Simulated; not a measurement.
**MgS: how the settings move a single-point run**

Aim: see which settings change the result for MgS, by how much, and at what cost.

Program: an electronic-structure code. Level of theory: reference: DFT, r2SCAN, all-electron LAPW, scalar-relativistic; levels and slopes on a fine mesh, independent-particle optical spectra. These are calculated values, not measurements.

**1. Starting point**

It takes space group Fm-3m (No. 225, cubic). Conventional cell: a = 5.203 Å, b = 5.203 Å, c = 5.203 Å, α = 90.00°, β = 90.00°, γ = 90.00°. Mg (site symmetry m-3m) is surrounded by 6 S at 2.60 Å. S (site symmetry m-3m) has 6 Mg at 2.60 Å as nearest neighbours.

Structure file:

```
CELL_PARAMETERS angstrom
0.00000 2.60165 2.60165
2.60165 0.00000 2.60165
2.60165 2.60165 0.00000
ATOMIC_POSITIONS crystal
Mg 0.00000 0.00000 0.00000
S 0.50000 0.50000 0.50000
```

**2. Baseline**

input.yaml reads:

```yaml
crystal:
  lattice:
    - [0.0, 2.60165, 2.60165]
    - [2.60165, 0.0, 2.60165]
    - [2.60165, 2.60165, 0.0]
  atoms:
    - { symbol: Mg, position: [0.0, 0.0, 0.0] }
    - { symbol: S, position: [0.5, 0.5, 0.5] }
kpoints:
  mp_grid: { grid: [8, 8, 8] }
scf:
  occupations: { method: fixed }
hamiltonian:
  xc: r2scan
  pseudopotentials: { kind: all_electron, lapw: { basis_error: 0.001 } }
output:
  forces: true
  stress: true
  eigenvalues: true
  eigenstates:
    nscf_kmesh: { grid: [14, 14, 14] }
    de_dk: true
    e_range: [-9, 13.46243747553]
  optics:
    e_range: [0, 20]
    de: 0.2
    sigma: 0.2
    bands: { spectra_wanted_up_to: 20 }
    nscf_kmesh: { grid: [14, 14, 14] }
checkpoint:
  write: ck
  write_wavefunctions: false
```

Launch:

```sh
$ dft run input.yaml --threads 1 --pin off --max-ram 3072MiB --backend cpu --events-out ev --progress --plain --runs-dir out
```

**3. Variant: occupations.method methfessel_paxton, occupations.width 0.005, accuracy medium**

Changes to input.yaml since step 2:

```diff
@@ -11,3 +11,3 @@
 scf:
-  occupations: { method: fixed }
+  occupations: { method: methfessel_paxton, width: 0.005 }
 hamiltonian:
@@ -32 +32,2 @@
   write_wavefunctions: false
+accuracy: medium
```

Before running it: what results should come out? Wanted: for each run, ending; energy change; pressure; gap; force.

As calculated:

| run | ending | energy change | pressure (GPa) | gap (eV) | force (eV/Å) | cycles | time |
| --- | --- | --- | --- | --- | --- | --- | --- |
| reference | converged | 0 | 0.0 | 3.46 | 0.00 | - | 28 s |
| 1: occupations.method methfessel_paxton, occupations.width 0.005, accuracy medium | converged | 0.0 meV/atom (σ→0) | 0.0 | 3.46 | 0.00 | 9 | 27 s |

Residual by cycle in the longest SCF loop of each run; runs are numbered as in the table. The quantity is the density residual dr2, in eV.

```
cycle  reference    run 1
    1      0.957    0.957
    2     0.0567   0.0567
    3    0.00887  0.00887
    4     1.0e-5   1.0e-5
    5     9.6e-7   9.6e-7
    6     7.0e-8   6.9e-8
    7    9.7e-10  9.3e-10
    8    1.7e-11  1.7e-11
    9    7.8e-14  6.8e-14
```

What this shows: The changed input (smearing) leaves the energy the same to the digits printed.

The gaps are Kohn-Sham values of a semilocal functional, not quasiparticle or optical gaps. Such gaps usually fall short of the measured ones.

Run times: of two timed runs behind this (inputs of 2 atoms), the shorter took 27 s of wall time and the longer 28 s, on one thread of Intel Xeon Platinum 8259CL (Skylake/Cascade Lake). Among them: r2SCAN band structure, 28 s. The hosts were shared with other jobs. The program was a development build.
